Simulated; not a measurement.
Crystal: NiI2.

```xyz
3
Lattice="1.9460 1.1235 6.5447 -1.9460 1.1235 6.5447 0.0000 -2.2470 6.5447" Properties=species:S:1:pos:R:3 pbc="T T T"
I     0.0000    0.0000   14.7255
I     0.0000    0.0000    4.9085
Ni    0.0000    0.0000    0.0000
```

Base run:

```yaml
Program: an electronic-structure code
Functional: r2SCAN0 form with a typed share of exact exchange
Potentials_or_basis: built-in PAW
Cutoff: "500 eV (not typed: the program's choice for these potentials)"
k_mesh: 5 × 5 × 5
Occupations: fermi-dirac, width 0.05 eV
Spin: collinear spin, ferromagnetic start
Starting_moments: "[0.0, 0.0, 1.0] μB"
```

Its results: band gap on the k mesh 5.90 eV, indirect (least direct gap 6.32 eV); pressure 1.7 GPa; net moment 2.00 μB per cell; site moments I +0.09; Ni +1.78 μB; largest force 0.524 eV/Å.

The run is repeated on the same cell with these changes: functional from r2SCAN0 form with a typed share of exact exchange to r2SCAN0; share of exact exchange from 0.5 to 0.25. What comes out?

Band gap on the k mesh 3.39 eV, indirect (least direct gap 3.60 eV); pressure 1.0 GPa; net moment 2.00 μB per cell; site moments I +0.13; Ni +1.64 μB; largest force 0.645 eV/Å.

Caveats: the magnetic or orbital state may not be the lowest; odd divisions of the mesh miss points on the zone boundary, where band edges often lie, so the gap on the mesh can be too wide; spin-orbit coupling is left out, which moves the levels of the heavy elements; the PAW data sets come from PBE, with cores solved anew for the run's functional, which leaves a small shift of forces and pressure; the thresholds are loose for stress.

A k mesh can miss the band edges.

Timing: of two timed runs behind this (inputs of 3 atoms), the shorter took 4 min of wall time and the longer 4.4 min, on 2 threads of Arm Neoverse V2. For example: r2SCAN0 single point, 4 min. Launch command: `dft run input.yaml --threads 2 --pin off --max-ram 5632MiB --backend cpu --events-out ev --progress --plain --runs-dir out`. The hosts were shared with other jobs. The program was a development build.
